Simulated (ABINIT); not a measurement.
Crystal: SbAs.

```
CELL_PARAMETERS angstrom
2.03271 1.17359 3.71659
-2.03271 1.17359 3.71659
0.00000 -2.34718 3.71659
ATOMIC_POSITIONS crystal
Sb 0.77090 0.77090 0.77090
As 0.22910 0.22910 0.22910
```

The cell is a database's computed one.

Base run:

| Property | Result |
| --- | --- |
| Program | ABINIT 10.8.3 (patched build) |
| Functional | LDA |
| Potentials or basis | PseudoDojo NC SR LDA v0.4.1 standard |
| Cutoff | 1088 eV |
| k mesh | 6 × 6 × 6 |
| Occupations | fermi-dirac, width 0.05 eV |
| Spin | no spin polarisation |

Its results: band gap on the k mesh none (metal or under the smearing width); pressure -3.3 GPa; largest force 0.040 eV/Å.

Task: The run is repeated on the same cell with these changes: functional from LDA to PBEsol; potentials or basis from PseudoDojo NC SR LDA v0.4.1 standard to PseudoDojo NC SR PBEsol v0.4.1 standard; cutoff from 1088 eV to 1034 eV. What comes out?

Result: Band gap on the k mesh none (metal or under the smearing width); pressure -2.7 GPa; largest force 0.066 eV/Å.

Wall times with 2 atoms in the input: LDA single point, 26 s on 4 MPI ranks of Arm Neoverse V2; PBEsol single point, 30 s on 4 MPI ranks of Arm Neoverse V1. Launch command: `mpirun --bind-to none -np 4 abinit run.abi > log 2>&1`. This isn't a like-for-like benchmark. The hosts were shared, so the times are rough.
